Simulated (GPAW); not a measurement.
TiSi:

```xyz
2
Lattice="3.7989 0.0000 0.0000 0.0000 1.8067 2.1395 0.0000 -1.8067 2.1395" Properties=species:S:1:pos:R:3 pbc="T T T"
Ti    0.0000    0.0000    0.1919
Si    1.8995    0.0000    2.3819
```

The cell comes from a database or a generator and needn't be the stable form of this composition.

Base run:

* Program: GPAW 26.7.0
* Functional: PBEsol
* Potentials or basis: PAW data sets generated in the run's folder for this functional
* Cutoff: 600 eV
* Basis: pw
* k mesh: 7 × 10 × 10
* Occupations: fermi-dirac, width 0.05 eV
* Spin: no spin polarisation
* Hubbard terms: Ti d U = 5 eV

Its results: band gap on the k mesh none (metal or under the smearing width); pressure 3.0 GPa; largest force 0.058 eV/Å.

Task: The run is repeated on the same cell with these changes: hubbard terms from Ti d U = 5 eV to Ti d U = 4 eV. What comes out?

Result: Band gap on the k mesh none (metal or under the smearing width); pressure 1.1 GPa; largest force 0.053 eV/Å.

Caveats: U without spin polarisation on a metal has little footing; the U is typed as a test and isn't derived for this compound.

Timing: of two timed runs behind this (PBEsol+U single point; inputs of 2 atoms), the shorter needed 46 s of wall time and the longer 47 s, on one thread of Arm Neoverse V1. The hosts were shared with other jobs, which can slow a run.
